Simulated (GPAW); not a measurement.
CuPd (Skaergaardite):

```
Pd Cu
1.0
     2.98800    0.00000    0.00000
     0.00000    2.98800    0.00000
     0.00000    0.00000    2.98800
Pd Cu
1 1
Cartesian
  1.4940 1.4940 1.4940
  0.0000 0.0000 0.0000
```

```yaml
Program: GPAW 26.7.0
Task: single point
Functional: PBEsol
Potentials_or_basis: PAW data sets generated in the run's folder for this functional
Cutoff: 600 eV
Basis: pw
k_mesh: 9 × 9 × 9
Occupations: fermi-dirac, width 0.05 eV
Spin: no spin polarisation
```

On this cell: pressure -3.4 GPa; largest force zero by symmetry; band gap on the k mesh none (metal or under the smearing width).

The same run follows on a disturbed copy (atoms moved at random, drawn with an rms of 0.05 Å):

```
Pd Cu
1.0
     2.98800    0.00000    0.00000
     0.00000    2.98800    0.00000
     0.00000    0.00000    2.98800
Pd Cu
1 1
Direct
  0.49951 0.48933 0.50695
  0.98603 0.98765 0.99459
```

Problem. What changes?

Solution. The energy (extrapolated to zero smearing) moves by +4.9 meV/atom; pressure -3.2 GPa; largest force 0.361 eV/Å; band gap on the k mesh none (metal or under the smearing width).

Forces in eV/Å, atoms in the order of the input:
```
Pd  -0.265 -0.033 -0.243
Cu   0.265  0.033  0.243
```

Stress tensor (GPa, compression positive):
```
-3.25  0.03  0.22
 0.03 -3.12  0.03
 0.22  0.03 -3.23
```

Caveats: with these Cu and Au data sets, volumes or pressures lay over 1.5 % or 2 GPa off other programs in two to four cells of ten.

Timing: of two timed runs behind this (PBEsol single point; inputs of 2 atoms), the shorter took 26 s of wall time and the longer 3.1 min, on one thread of Arm Neoverse V1. The hosts were shared, so the times are rough.
